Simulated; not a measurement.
An input and the part of its output that reports the observables at the nuclei.

The start is an entry of the Crystallography Open Database (COD; perhaps a calculated or model structure).

```yaml
crystal:
  lattice:
    - [7.09, 0.0, 0.0]
    - [0.0, 7.22, 0.0]
    - [0.0, 0.0, 7.3]
  atoms:
    - { symbol: Si, position: [0.475, 0.473, 0.468] }
    - { symbol: Si, position: [0.025, 0.527, 0.968] }
    - { symbol: Si, position: [0.525, 0.973, 0.032] }
    - { symbol: Si, position: [0.975, 0.027, 0.532] }
    - { symbol: Si, position: [0.728, 0.741, 0.734] }
    - { symbol: Si, position: [0.772, 0.259, 0.234] }
    - { symbol: Si, position: [0.272, 0.241, 0.766] }
    - { symbol: Si, position: [0.228, 0.759, 0.266] }
    - { symbol: O, position: [0.601, 0.625, 0.598] }
    - { symbol: O, position: [0.899, 0.375, 0.098] }
    - { symbol: O, position: [0.399, 0.125, 0.902] }
    - { symbol: O, position: [0.101, 0.875, 0.402] }
    - { symbol: O, position: [0.093, 0.115, 0.689] }
    - { symbol: O, position: [0.407, 0.885, 0.189] }
    - { symbol: O, position: [0.907, 0.615, 0.811] }
    - { symbol: O, position: [0.593, 0.385, 0.311] }
    - { symbol: O, position: [0.104, 0.685, 0.096] }
    - { symbol: O, position: [0.396, 0.315, 0.596] }
    - { symbol: O, position: [0.896, 0.185, 0.404] }
    - { symbol: O, position: [0.604, 0.815, 0.904] }
    - { symbol: O, position: [0.69, 0.08, 0.129] }
    - { symbol: O, position: [0.81, 0.92, 0.629] }
    - { symbol: O, position: [0.31, 0.58, 0.371] }
    - { symbol: O, position: [0.19, 0.42, 0.871] }
kpoints:
  mp_grid: { grid: [3, 3, 3] }
scf:
  occupations: { method: fermi_dirac, width: 0.02 }
hamiltonian:
  xc: pbe
  pseudopotentials: { kind: paw, frozen_core: stored }
output:
  forces: true
  stress: true
  populations: true
  efg: { quadrupole_moments_barn: { O: -0.02558 } }
relax:
  f_tol: 0.02
  max_steps: 60
```

```sh
dft run input.yaml --threads 1 --pin off --max-ram 3072MiB --backend cpu --events-out ev --progress --plain --runs-dir out
```

The run relaxes the ions first, and the block belongs to the relaxed positions.

Of the output, the block on the nuclei alone is shown; the set-up, the SCF iterations, energies, forces and stress are cut. One atom of each set with nearly equal values is shown.

```
--- PAW observables at the nuclei: V_zz in 10²¹ V/m², potentials from the cell's mean, atoms counted from 1 ---
  atom   1  Si V_zz =    +0.487950   η = 0.1669   by run symmetry: allowed
            electrostatic potential = -1352.657111 V   contact ρ = none
  atom   5  Si V_zz =    +0.348204   η = 0.8760   by run symmetry: allowed
            electrostatic potential = -1352.650375 V   contact ρ = none
  atom   9  O  V_zz =   +10.372579   η = 0.0922   by run symmetry: allowed   C_q = -6.4157 MHz
            electrostatic potential = -617.232714 V   contact ρ = none
  atom  13  O  V_zz =   +10.369338   η = 0.1198   by run symmetry: allowed   C_q = -6.4137 MHz
            electrostatic potential = -617.234163 V   contact ρ = none
  atom  21  O  V_zz =   +10.360505   η = 0.1228   by run symmetry: allowed   C_q = -6.4082 MHz
            electrostatic potential = -617.235828 V   contact ρ = none
```

The relaxation (14 steps) took 4 min of wall time (4 min of CPU time) and 0.73 GiB at its peak, on 1 thread of Intel Xeon Platinum 8259CL CPU @ 2.50GHz (Skylake/Cascade Lake) (x86_64; 16 cores open to the job, memory cap 3.0 GiB, no GPU), a shared host with a load of 0.4 a core.
